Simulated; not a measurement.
Time and memory for RbLiSO4

```yaml
crystal:
  lattice:
    - [5.288, 0.0, 0.0]
    - [0.0, 8.731, 0.0]
    - [-5.2736979053, 0.0, 9.1049887672]
  atoms:
    - { symbol: Rb, position: [0.487, 0.5043, 0.2225] }
    - { symbol: Rb, position: [0.513, 0.0043, 0.2775] }
    - { symbol: Rb, position: [0.513, 0.4957, 0.7775] }
    - { symbol: Rb, position: [0.487, 0.9957, 0.7225] }
    - { symbol: Li, position: [0.1669, 0.3242, 0.4103] }
    - { symbol: Li, position: [0.8331, 0.8242, 0.0897] }
    - { symbol: Li, position: [0.8331, 0.6758, 0.5897] }
    - { symbol: Li, position: [0.1669, 0.1758, 0.9103] }
    - { symbol: S, position: [0.8312, 0.2064, 0.0778] }
    - { symbol: S, position: [0.1688, 0.7064, 0.4222] }
    - { symbol: S, position: [0.1688, 0.7936, 0.9222] }
    - { symbol: S, position: [0.8312, 0.2936, 0.5778] }
    - { symbol: O, position: [0.8758, 0.2477, 0.9552] }
    - { symbol: O, position: [0.1242, 0.7477, 0.5448] }
    - { symbol: O, position: [0.1242, 0.7523, 0.0448] }
    - { symbol: O, position: [0.8758, 0.2523, 0.4552] }
    - { symbol: O, position: [0.5447, 0.2655, 0.0482] }
    - { symbol: O, position: [0.4553, 0.7655, 0.4518] }
    - { symbol: O, position: [0.4553, 0.7345, 0.9518] }
    - { symbol: O, position: [0.5447, 0.2345, 0.5482] }
    - { symbol: O, position: [0.8376, 0.0408, 0.0932] }
    - { symbol: O, position: [0.1624, 0.5408, 0.4068] }
    - { symbol: O, position: [0.1624, 0.9592, 0.9068] }
    - { symbol: O, position: [0.8376, 0.4592, 0.5932] }
    - { symbol: O, position: [0.0641, 0.2739, 0.2132] }
    - { symbol: O, position: [0.9359, 0.7739, 0.2868] }
    - { symbol: O, position: [0.9359, 0.7261, 0.7868] }
    - { symbol: O, position: [0.0641, 0.2261, 0.7132] }
kpoints:
  mp_grid: { grid: [5, 3, 3] }
scf:
  occupations: { method: fermi_dirac, width: 0.02 }
hamiltonian:
  xc: pbe
  pseudopotentials: { kind: paw }
output:
  forces: true
  stress: true
  populations: true
  efg:
    quadrupole_moments_barn: { Rb: 0.1335, Li: -0.0401, S: -0.0694, O: -0.02558 }
    contact_densities: true
relax:
  f_tol: 0.02
  max_steps: 60
```

```sh
dft run input.yaml --threads 1 --pin off --max-ram 3072MiB --backend cpu --events-out ev --progress --plain --runs-dir out
```

It runs on 1 thread of Arm Neoverse V2 (aarch64; 32 cores open to the job, memory cap 3.0 GiB, no GPU), a shared host with a load of 0.6 a core.

Task: How much time and memory should be set aside?

Result: About 4 min of wall time (4 min of CPU time) and 1.1 GiB. The run holds 168 valence electrons in 112 bands, about 8171 plane waves a k-point and 16 irreducible k-points, and took 29 SCF iterations, over 5 ionic steps. Times on a shared host vary by tens of per cent.
